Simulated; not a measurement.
LiO:

```
O Li
1.0
     2.67161    0.00000    0.00000
     0.00000    2.67161    0.00000
     0.00000    0.00000    2.13188
O Li
1 1
Direct
  0.50000 0.50000 0.50000
  0.00000 0.00000 0.00000
```

The cell comes from a database or a generator and needn't be the stable form of this composition.

| Property | Result |
| --- | --- |
| Program | unnamed code |
| Task | relaxation of cell and atoms |
| Functional | HSE06 |
| Potentials or basis | built-in PAW |
| Cutoff | 420 eV (not typed: the program's choice for these potentials) |
| k mesh | 5 × 5 × 6 |
| Occupations | fermi-dirac, width 0.05 eV |
| Spin | no spin polarisation |

At the start: volume 7.61 Å³/atom.

Q: How do energy, volume and symmetry change on relaxing?

A: It ends after 9 steps and the volume is 7.03 Å³/atom (-7.5 %); space group P4/mmm (No. 123, to 0.05 Å).

Step by step:
| step | energy change (eV) | largest force (eV/Å) | volume (Å³) |
| --- | --- | --- | --- |
| 1 | 0.0000 | 0.0000 | 15.22 |
| 2 | -0.1201 | 0.0000 | 15.02 |
| 3 | -0.1508 | 0.0000 | 14.40 |
| 4 | -0.1585 | 0.0000 | 14.27 |
| 5 | -0.1604 | 0.0000 | 14.09 |
| 6 | -0.1604 | 0.0000 | 14.08 |
| 7 | -0.1597 | 0.0000 | 14.08 |
| 8 | -0.1598 | 0.0000 | 14.07 |
| 9 | -0.1597 | 0.0000 | 14.07 |

Final structure:
```
O Li
1.0
     2.69489    0.00000    0.00000
     0.00000    2.69489    0.00000
     0.00000    0.00000    1.93701
O Li
1 1
Cartesian
  1.3474 1.3474 0.9685
  0.0000 0.0000 0.0000
```

Caveat: the k mesh is coarse (spacing up to 0.49 Å⁻¹), so the values aren't converged, least of all with exact exchange; the plane-wave basis is chosen anew once the cell has moved, so the energies of steps on either side of that aren't comparable; the pressure holds a Pulay correction of +0.7 GPa for the finite cutoff; the PAW data sets come from PBE, with cores solved anew for the run's functional, which leaves a small shift of forces and pressure.

Time and hardware: a run of the HSE06 cell relaxation behind this (2 atoms in its input) took 24 s of wall time on 2 threads of Arm Neoverse V2, with a peak memory of 0.5 GiB. Command: `dft run input.yaml --threads 2 --pin off --max-ram 5632MiB --backend cpu --events-out ev --progress --plain --runs-dir out`. The host was shared, so the time is rough. The program was a development build.
